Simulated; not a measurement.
Here is a calculation.

The input input.yaml:

```yaml
crystal:
  lattice:
    - [0.0, 2.09130951, 2.09130951]
    - [2.09130951, 0.0, 2.09130951]
    - [2.09130951, 2.09130951, 0.0]
  atoms:
    - { symbol: Ni, position: [0.0, 0.0, 0.0] }
    - { symbol: O, position: [0.5, 0.5, 0.5] }
hamiltonian:
  xc: pbe
  pseudopotentials: { kind: paw }
kpoints:
  mp_grid: { grid: [11, 11, 11] }
scf:
  occupations: { method: fermi_dirac, width: 0.05 }
output:
  forces: true
  stress: true
  eigenvalues: true
```

Potentials or basis: built-in PAW.

Command:

```bash
$ dft run input.yaml --threads 2 --pin off --max-ram 5632MiB --backend cpu --events-out ev --progress --plain --runs-dir out
```

**Question.** Estimate the band gap on the k mesh.

**Answer.** None (metal or under the smearing width).

**Question.** Predict the pressure.

**Answer.** -3.1 GPa.

Caveat: the pressure holds a Pulay correction of +0.7 GPa for the finite cutoff; the run has no spin polarisation; semilocal functionals often make such compounds metallic where correlation or magnetic order opens a gap, which also shifts bond lengths. Spin polarisation is off, so any magnetic state and its effect on volume and gap are missing.

The gap isn't set beside the measured one, since this odd mesh misses points on the zone boundary.

Run time: the PBE single point behind this (2 atoms in its input) took 0.75 s of wall time on 2 threads of Arm Neoverse V1, with a peak memory of 0.28 GiB. The host was shared, and the program was a development build.
